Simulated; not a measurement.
Input and command of a plane-wave DFT calculation:

```yaml
crystal:
  lattice:
    - [-2.77186439, 2.77186439, 2.77186439]
    - [2.77186439, -2.77186439, 2.77186439]
    - [2.77186439, 2.77186439, -2.77186439]
  atoms:
    - { symbol: Mn, position: [0.0, 0.0, 0.0], spin: 0.69 }
    - { symbol: Ga, position: [0.0, 0.0, 0.5] }
    - { symbol: Ga, position: [0.0, 0.5, 0.0] }
    - { symbol: Ga, position: [0.5, 0.0, 0.0] }
    - { symbol: Ga, position: [0.5, 0.5, 0.5] }
basis:
  ecutwfc: 420
kpoints:
  mp_grid: { grid: [4, 4, 4] }
hamiltonian:
  xc: pbe
scf:
  occupations: { method: gaussian, width: 0.1 }
output:
  forces: true
  stress: true
  eigenvalues: true
  populations: true
magnetization:
  spin_polarized: true
```

```bash
dft run input.yaml --threads 1 --pin off --max-ram 2560MiB --backend cpu --events-out ev --progress --plain --runs-dir out
```

Processor: Intel(R) Xeon(R) 6975P-C (Granite Rapids), 1 thread, on a host shared with other jobs.

Task: Estimate time, memory and problem size.

Result: About 3.4 s on 1 thread of Intel(R) Xeon(R) 6975P-C (Granite Rapids) (shared host), peak memory 0.43 GiB. It solves 41 bands at 8 k points (the mesh reduced by the symmetry that the task leaves, which can be less than the crystal's) with about 1601 plane waves, in 13 SCF iterations.
